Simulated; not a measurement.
Magnetic orders of LiVS₂

Level of theory: DFT r2SCAN, scalar-relativistic, plane waves, PAW.

```
Li V S
1.0
     3.38030    0.00000    0.00000
    -1.69015    2.92743    0.00000
     0.00000    0.00000    6.13810
Li V S
1 1 2
Direct
  0.00000 0.00000 0.50000
  0.00000 0.00000 0.00000
  0.33333 0.66667 0.23500
  0.66667 0.33333 0.76500
```

| Item | Value |
| --- | --- |
| plane-wave cutoff | 500 eV |
| Γ-centred k-mesh | 12×12×8 |
| occupation rule | Gaussian smearing, 0.1 eV |
| list of starting moments (μB, in atom order) | 0 2 0 0 |
| check for lower electronic states after the SCF | off |

All runs keep this geometry, which isn't relaxed for the lowest state (largest force there 0.267 eV/Å, pressure 2.0 GPa) and needn't be a stable compound; relaxing each order can shift differences of a few meV. A propagation vector, in units of the reciprocal vectors, doubles the cell, which takes an equally dense mesh. r2SCAN tends to overstate moments in metals, so a weak moment here may be absent in the real material. Site moments are spin moments in atom-centred spheres that scale with the neighbour distance. The states are those that the runs reached from these starts; a lower one can exist.

Starts tried: no spin; ferromagnetic; antiferromagnetic, doubled cell, propagation vector (0, 1/2, 0). Which state comes out lowest, and what are the moments?

The lowest state is antiferromagnetic, reached from the start “antiferromagnetic, doubled cell, propagation vector (0, 1/2, 0)”, with site moments (μB) V +1.59, V -1.59.

| start | ends | energy above lowest (meV/atom) | site moments (μB) | gap on mesh (eV) | P (GPa) |
| --- | --- | --- | --- | --- | --- |
| no spin | non-magnetic | 129 | none over 0.05 | metal | -3.6 |
| ferromagnetic | ferromagnetic | 21.3 | V +1.70 | metal | 3.3 |
| antiferromagnetic, doubled cell, propagation vector (0, 1/2, 0) | antiferromagnetic | 0.00 | V +1.59, V -1.59 | metal | 2.0 |

Cost: 3 runs of about 4.4 core-minutes in all, on Intel Xeon Platinum 8488C (Sapphire Rapids) (shared hosts).